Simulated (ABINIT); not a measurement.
## TiPbO3 in ABINIT: convergence with smearing width

Crystal: TiPbO3.

```
Pb Ti O
1.0
     3.87955    0.00000    0.00000
     0.00000    3.87955    0.00000
     0.00000    0.00000    4.28589
Pb Ti O
1 1 3
Direct
  0.00153 0.99649 0.11786
  0.49936 0.50754 0.56637
  0.51828 0.49641 0.00701
  0.50552 0.00623 0.49219
  0.99524 0.50552 0.49461
```

The cell is a database's computed one.

The cell isn't the ideal one: atoms moved at random, drawn with an rms of 0.05 Å.

- Program: ABINIT 10.8.3 (patched build)
- Task: single point
- Functional: LDA
- Potentials or basis: JTH PAW LDA v2.0
- Cutoff: 626 eV
- k mesh: 5 × 5 × 4
- Occupations: methfessel-paxton, width 0.272 eV
- Spin: no spin polarisation

These are the settings of the first run; the series varies smearing width, with any setting tied to it.

Hardware: 1 thread of Arm Neoverse V2, with other jobs on the host.

```tsv
smearing width	energy less the tightest run (meV/atom)	SCF cycles	CPU time (s)	peak memory (GiB)
0.272 eV	0.27	32	240	0.17
0.2 eV	0.09	33	260	0.17
0.136 eV	0.06	33	260	0.17
0.1 eV	0.04	33	250	0.17
0.05 eV	0.02	32	240	0.17
0.025 eV	0.01	35	270	0.17
0.01 eV	0.00	36	280	0.17
```

Against the tightest run, the energy stays within 1 meV/atom from 0.272 eV on. The tightest run that finished is the yardstick and may itself not be fully converged.

Caveat, for the tightest run too: the atomic spheres overlap.
